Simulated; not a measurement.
# ZrN: the cost of one run

Program: an electronic-structure code. Level of theory: DFT PBEsol, scalar-relativistic, plane waves, PAW. These are calculated values, not measurements.

2 further runs of the same task are left out: 2 set aside as unsound or not needed.

**1. The system as given**

The structure is cubic, space group Fm-3m (No. 225). Conventional cell: a = 4.553 Å, b = 4.553 Å, c = 4.553 Å, α = 90.00°, β = 90.00°, γ = 90.00°. Around Zr (site symmetry m-3m) lie 6 N at 2.28 Å. N (site symmetry m-3m) is surrounded by 6 Zr at 2.28 Å.

As a file:

```
CELL_PARAMETERS angstrom
0.00000 2.27641 2.27641
2.27641 0.00000 2.27641
2.27641 2.27641 0.00000
ATOMIC_POSITIONS crystal
Zr 0.00000 0.00000 0.00000
N 0.50000 0.50000 0.50000
```

It is the result of an earlier relaxation at this level (volume 11.80 Å³/atom; gap on the mesh: none (metal)).

**2. The scan**

The energy is mapped over two homogeneous strains (x along [1 0 0], y along [0 1 0], z along [0 0 1] of the conventional cell).

- strain +e along x and -e along y: 7 values from −11.0 to 11.0 %
- strain +e along z and -e/2 along x and y: 7 values from −4.00 to 4.00 %

Nothing else is relaxed (symmetry fixes all fractional coordinates). Energies count from the relaxed crystal. Points are written as (first, second).

**3. Point (−11.0 %, −4.00 %)**

The input, input.yaml:

```yaml
crystal:
  lattice:
    - [0.0, 2.5723412372, 2.1853518475]
    - [2.0715314388, 0.0, 2.1853518475]
    - [2.0715314388, 2.5723412372, 0.0]
  atoms:
    - { symbol: Zr, position: [0.0, 0.0, 0.0] }
    - { symbol: "N", position: [0.5, 0.5, 0.5] }
basis:
  ecutwfc: 520.0
kpoints:
  mp_grid: { grid: [16, 16, 16] }
hamiltonian:
  xc: pbesol
  pseudopotentials: { kind: paw, paw: { folder: soft_1 } }
scf:
  occupations: { method: gaussian, width: 0.15 }
output:
  forces: true
  stress: true
  eigenvalues: true
```

Launch:

```sh
$ dft run input.yaml --threads 1 --pin off --max-ram 2048MiB --backend cpu --events-out ev --progress --plain --runs-dir out
```

**Question.** How long does this run take on 1 thread of Arm Neoverse N1, shared host, and how much memory does it need?

About 24 s, with a peak of 0.49 GiB.
